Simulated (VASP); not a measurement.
# MgZnO2 (P3m1) in VASP: single point with PBE

Aim: the single point of MgZnO2 with PBE.

All numbers are computed with VASP 6.6.1; they aren't measurements. Logs are shortened: lines on timing, memory, paths and dates and some standing lists are left out, and cuts for length are marked.

## 1. The crystal as given

It takes space group P3m1 (No. 156, trigonal). The conventional cell has a = 3.306 Å, b = 3.306 Å, c = 5.209 Å, α = 90.00°, β = 90.00°, γ = 120.00°. Around Mg (site symmetry 3m) lie 4 O at 1.99 to 2.01 Å. Around Zn (site symmetry 3m) lie 4 O at 2.01 Å. Around O (site symmetry 3m) lie 3 Zn at 2.01 Å and 1 Mg at 2.01 Å. O (site symmetry 3m) has 3 Mg at 1.99 Å and 1 Zn at 2.01 Å as nearest neighbours.

The cell comes from a database or a generator and needn't be the stable form of this composition.

## 2. Single point, PBE

Contents of INCAR:

```
SYSTEM = MgZnO2
ALGO = Normal
EDIFF = 1E-6
ENCUT = 520
GGA = PE
ISIF = 2
ISMEAR = 0
LASPH = .True.
LCHARG = .False.
LREAL = .False.
LWAVE = .False.
NBANDS = 21
NELM = 100
PREC = Accurate
SIGMA = 0.05
```

Contents of KPOINTS:

```
k-points
0
Gamma
  9 9 6
  0 0 0
```

Contents of POSCAR:

```
MgZnO2
1.0
    3.3057012125      0.0000000000      0.0000000000
   -1.6528506062      2.8628212273      0.0000000000
    0.0000000000      0.0000000000      5.2091000000
Mg Zn O
1 1 2
Direct
    0.3333333333      0.6666666667      0.4967400000
    0.6666666667      0.3333333333      0.0031840000
    0.3333333333      0.6666666667      0.8827320000
    0.6666666667      0.3333333333      0.3893440000
```

Potentials or basis: VASP PAW PBE potentials, release 64 (Mg, Zn, O).

Run with:

```console
> cat potpaw_PBE.64/Mg/POTCAR potpaw_PBE.64/Zn/POTCAR potpaw_PBE.64/O/POTCAR > POTCAR
> mpirun -np 1 vasp_std > vasp.out
```

OUTCAR:

```text
SYSTEM = MgZnO2
   EDIFF = 1E-6
   ENCUT = 520
   GGA = PE
   ISIF = 2
   ISMEAR = 0
   LASPH = .True.
   LREAL = .False.
   NELM = 100
   PREC = Accurate

 ion  position               nearest neighbor table
   1  0.333  0.667  0.497-   4 1.99   4 1.99   4 1.99   3 2.01   2 3.20   2 3.20   2 3.20   2 3.26
                             2 3.26   2 3.26
   2  0.667  0.333  0.003-   3 2.01   3 2.01   3 2.01   4 2.01   1 3.20   1 3.20   1 3.20   1 3.26
                             1 3.26   1 3.26
   3  0.333  0.667  0.883-   2 2.01   2 2.01   2 2.01   1 2.01
   4  0.667  0.333  0.389-   1 1.99   1 1.99   1 1.99   2 2.01

  LATTYP: Found a hexagonal cell.
 ALAT       =     3.3057012125
 C/A-ratio  =     1.5757927487

  Lattice vectors:

 A1 = (   3.3057012125,   0.0000000000,   0.0000000000)
 A2 = (  -1.6528506062,   2.8628212273,   0.0000000000)
 A3 = (   0.0000000000,   0.0000000000,   5.2091000000)

Analysis of symmetry for initial positions (statically):
=====================================================================
 Subroutine PRICEL returns:
 Original cell was already a primitive cell.

 Routine SETGRP: Setting up the symmetry group for a
 hexagonal supercell.

 Subroutine GETGRP returns: Found  6 space group operations
 (whereof  6 operations were pure point group operations)
 out of a pool of 24 trial point group operations.

The static configuration has the point symmetry C_3v.

Analysis of symmetry for dynamics (positions and initial velocities):
=====================================================================
 Subroutine PRICEL returns:
 Original cell was already a primitive cell.

 Routine SETGRP: Setting up the symmetry group for a
 hexagonal supercell.

 Subroutine GETGRP returns: Found  6 space group operations
 (whereof  6 operations were pure point group operations)
 out of a pool of 24 trial point group operations.

The dynamic configuration has the point symmetry C_3v.

 Subroutine INISYM returns: Found  6 space group operations
 (whereof  6 operations are pure point group operations),
 and found     1 'primitive' translations

----------------------------------------------------------------------------------------

                                     Primitive cell

  volume of cell :      49.2970

  direct lattice vectors                    reciprocal lattice vectors
     3.305701212  0.000000000  0.000000000     0.302507679  0.174652890  0.000000000
    -1.652850606  2.862821227  0.000000000     0.000000000  0.349305779  0.000000000
     0.000000000  0.000000000  5.209100000     0.000000000  0.000000000  0.191971742

  length of vectors
     3.305701212  3.305701212  5.209100000     0.349305779  0.349305779  0.191971742

  position of ions in fractional coordinates (direct lattice)
     0.333333333  0.666666667  0.496740000
     0.666666667  0.333333333  0.003184000
     0.333333333  0.666666667  0.882732000
     0.666666667  0.333333333  0.389344000

  ion indices of the primitive-cell ions
   primitive index   ion index
                 1           1
                 2           2
                 3           3
                 4           4

----------------------------------------------------------------------------------------

 KPOINTS: k-points

Automatic generation of k-mesh.
 Grid dimensions read from file:
 generate k-points for:    9    9    6

 Generating k-lattice:

  Cartesian coordinates                     Fractional coordinates (reciprocal lattice)
     0.033611964  0.019405877  0.000000000     0.111111111 -0.000000000  0.000000000
     0.000000000  0.038811753  0.000000000     0.000000000  0.111111111  0.000000000
     0.000000000  0.000000000  0.031995290     0.000000000  0.000000000  0.166666667

  Length of vectors
     0.038811753  0.038811753  0.031995290

  Shift w.r.t. Gamma in fractional coordinates (k-lattice)
     0.000000000  0.000000000  0.000000000

 Subroutine IBZKPT returns following result:
 ===========================================

 Found     62 irreducible k-points:

 Following reciprocal coordinates:
            Coordinates               Weight
  0.000000  0.000000  0.000000      1.000000
  0.111111  0.000000  0.000000      6.000000
  0.222222  0.000000  0.000000      6.000000
  0.333333  0.000000  0.000000      6.000000
  0.444444  0.000000  0.000000      6.000000
  0.111111  0.111111  0.000000      6.000000
[... 16 lines left out ...]
  0.222222  0.111111  0.166667     12.000000
 -0.111111  0.333333  0.166667     12.000000
 [... further k-points ...]
   k-points           NKPTS =     62   k-points in BZ     NKDIM =     62   number of bands    NBANDS=     21
   number of dos      NEDOS =    301   number of ions     NIONS =      4
   total plane-waves  NPLWV =  31360
   dimension x,y,z NGX =    28 NGY =   28 NGZ =   40
   dimension x,y,z NGXF=    56 NGYF=   56 NGZF=   80
   ions per type =               1   1   2
   NGX,Y,Z   is equivalent  to a cutoff of  14.08, 14.08, 12.77 a.u.
   NGXF,Y,Z  is equivalent  to a cutoff of  28.16, 28.16, 25.53 a.u.
 SYSTEM =  MgZnO2
   PREC   = accura    normal or accurate (medium, high low for compatibility)
   ISTART =      0    job   : 0-new  1-cont  2-samecut
   ICHARG =      2    charge: 1-file 2-atom 10-const
   ISPIN  =      1    spin polarized calculation?
   LNONCOLLINEAR =      F non collinear calculations
   LSORBIT =      F    spin-orbit coupling
   LASPH  =      T    aspherical Exc in radial PAW
   ENCUT  =  520.0 eV  38.22 Ry    6.18 a.u.   6.15  6.15  9.69*2*pi/ulx,y,z
   NELM   =    100;   NELMIN=  2; NELMDL= -5     # of ELM steps
   EDIFF  = 0.1E-05   stopping-criterion for ELM
   LREAL  =      F    real-space projection
   EDIFFG = 0.1E-04   stopping-criterion for IOM
   NSW    =      0    number of steps for IOM
   IBRION =     -1    ionic relax: 0-MD 1-quasi-New 2-CG
   NFREE  =      0    steps in history (QN), initial steepest desc. (CG)
   ISIF   =      2    stress and relaxation
   ISYM   =      2    0-nonsym 1-usesym 2-fastsym
   POTIM  = 0.5000    time-step for ionic-motion
   TEBEG  =    0.0;   TEEND  =   0.0 temperature during run
   PSTRESS=    0.0 pullay stress
   NELECT =      26.0000    total number of electrons
   NUPDOWN=      -1.0000    fix difference up-down
   EMIN   =  10.00;   EMAX   =-10.00  energy-range for DOS
   EFERMI =   0.00;   METHOD = LEGACY
   ISMEAR =     0;   SIGMA  =   0.05  broadening in eV -4-tet -1-fermi 0-gaus
   EFERMI_NEDOS =   21; number of points for ismear=-14 and -15
   IALGO  =     38    algorithm
   IMIX   =      4    mixing-type and parameters
     AMIX     =   0.40;   BMIX     =  1.00
     AMIX_MAG =   1.60;   BMIX_MAG =  1.00
  volume/ion in A,a.u.               =      12.32        83.17
  Fermi-wavevector in a.u.,A,eV,Ry     =   1.322693  2.499528 23.803626  1.749517
  Thomas-Fermi vector in A             =   2.452356
   LORBIT       =      0    0 simple, 1 ext, 2 COOP (PROOUT), +10 PAW based schemes
   GGA     = PE    functional components
   LHFCALC =     F    Hartree Fock is set to
   AEXX    =    0.0000 exact exchange contribution
   IVDW    =     0    specifies the selected vdW correction
   LEPSILON=     F    determine dielectric tensor
   LRPA    =     F    only Hartree local field effects (RPA)
 non-spin polarized calculation
 Gauss-broadening in eV      SIGMA  =   0.05
  energy-cutoff  :      520.00
  volume of cell :       49.30
 maximum number of plane-waves:      1351
 NGX is ok and might be reduce to    28
   NGX = 13   NGY = 13   NGZ = 19

 number of electron      26.0000002 magnetization

 Free energy of the ion-electron system (eV)
  ---------------------------------------------------
  ext. energy  EPLUGINS =         0.00000000
  ---------------------------------------------------
  free energy    TOTEN  =       -20.72317147 eV

  energy without entropy =      -20.72317147  energy(sigma->0) =      -20.72317147

 E-fermi :   1.2795     XC(G=0): -10.1360

 val. band max:        1.0452211978   @ k =   0.0000   0.0000   0.0000
 cond. band min:       2.7506174150   @ k =   0.0000   0.0000   0.0000
 fundamental gap:      1.7053962172
 Fermi energy:         1.2794524658

 k-point     1 :       0.0000    0.0000    0.0000
  band No.  band energies     occupation
      1     -16.1007      2.00000
      2     -15.3344      2.00000
      3      -4.0089      2.00000
      4      -4.0089      2.00000
      5      -3.6548      2.00000
      6      -3.1427      2.00000
[... 13 lines left out ...]
     20      15.9243      0.00000
     21      16.3790      0.00000

 k-point     2 :       0.1111    0.0000    0.0000
  band No.  band energies     occupation
      1     -16.0413      2.00000
      2     -15.3093      2.00000
      3      -4.0388      2.00000
      4      -3.9621      2.00000
      5      -3.6073      2.00000
      6      -3.1894      2.00000
[... 13 lines left out ...]
     20      16.0949      0.00000
     21      16.4219      0.00000

 k-point     3 :       0.2222    0.0000    0.0000
  band No.  band energies     occupation
      1     -15.8842      2.00000
      2     -15.2485      2.00000
      3      -4.0909      2.00000
      4      -3.8408      2.00000
      5      -3.5171      2.00000
      6      -3.2223      2.00000
[... 13 lines left out ...]
     20      14.8562      0.00000
     21      15.9809      0.00000
[... 457 lines left out ...]
 k-point    23 :       0.2222    0.1111    0.1667
  band No.  band energies     occupation
      1     -15.7315      2.00000
      2     -15.2301      2.00000
      3      -4.0731      2.00000
      4      -3.8063      2.00000
      5      -3.5351      2.00000
      6      -3.2859      2.00000
[... 13 lines left out ...]
     20      14.5254      0.00000
     21      15.8364      0.00000

 k-point    24 :      -0.1111    0.3333    0.1667
  band No.  band energies     occupation
      1     -15.7316      2.00000
      2     -15.2299      2.00000
      3      -4.0622      2.00000
      4      -3.8166      2.00000
      5      -3.5693      2.00000
      6      -3.2764      2.00000
[... 13 lines left out ...]
     20      14.5898      0.00000
     21      16.0202      0.00000

 [... further k-points ...]
[... 5 lines left out ...]
  --------------------------------------------------------------------------------------
  -------------------------------------------------------------------------------------
  Total       -0.1338430     -0.1338430     -0.1339656     -0.0000000     -0.0000000      0.0000000
  in kB       -4.3499661     -4.3499661     -4.3539506     -0.0000000     -0.0000000      0.0000000
  external PRESSURE =      -4.3512943 kB  Pullay stress =       0.0000000 kB

 VOLUME and BASIS-vectors are now :
 -----------------------------------------------------------------------------
  energy-cutoff  :      520.00
  volume of cell :       49.30
      direct lattice vectors                 reciprocal lattice vectors
     3.305701212  0.000000000  0.000000000     0.302507679  0.174652890  0.000000000
    -1.652850606  2.862821227  0.000000000     0.000000000  0.349305779  0.000000000
     0.000000000  0.000000000  5.209100000     0.000000000  0.000000000  0.191971742

 POSITION                                       TOTAL-FORCE (eV/Angst)
 -----------------------------------------------------------------------------------
     -0.00000      1.90855      2.58757        -0.000000      0.000000      0.000883
      1.65285      0.95427      0.01659         0.000000     -0.000000      0.027036
     -0.00000      1.90855      4.59824        -0.000000      0.000000     -0.068942
      1.65285      0.95427      2.02813        -0.000000      0.000000      0.041023
 -----------------------------------------------------------------------------------
    total drift:                               -0.000002      0.000002      0.001534

  FREE ENERGIE OF THE ION-ELECTRON SYSTEM (eV)
  ---------------------------------------------------
  free  energy   TOTEN  =       -20.7231714678 eV

  energy  without entropy=      -20.7231714678  energy(sigma->0) =      -20.72317147
```

It took 40 s on 1 thread of Intel Xeon Platinum 8488C (Sapphire Rapids), shared host; peak memory 0.22 GiB.

What came out:

| Item | Value |
| --- | --- |
| Free energy | -20.7232 eV |
| Pressure | -0.4 GPa |
| Largest force | 0.069 eV/Å |
| Band gap on the k mesh | 1.71 eV, direct |

Forces on the atoms (eV/Å):
```
Mg   0.000  0.000  0.001
Zn   0.000  0.000  0.027
O    0.000  0.000 -0.069
O    0.000  0.000  0.041
```

Caveat: an odd mesh through Γ misses points on the zone boundary, where band edges often lie.
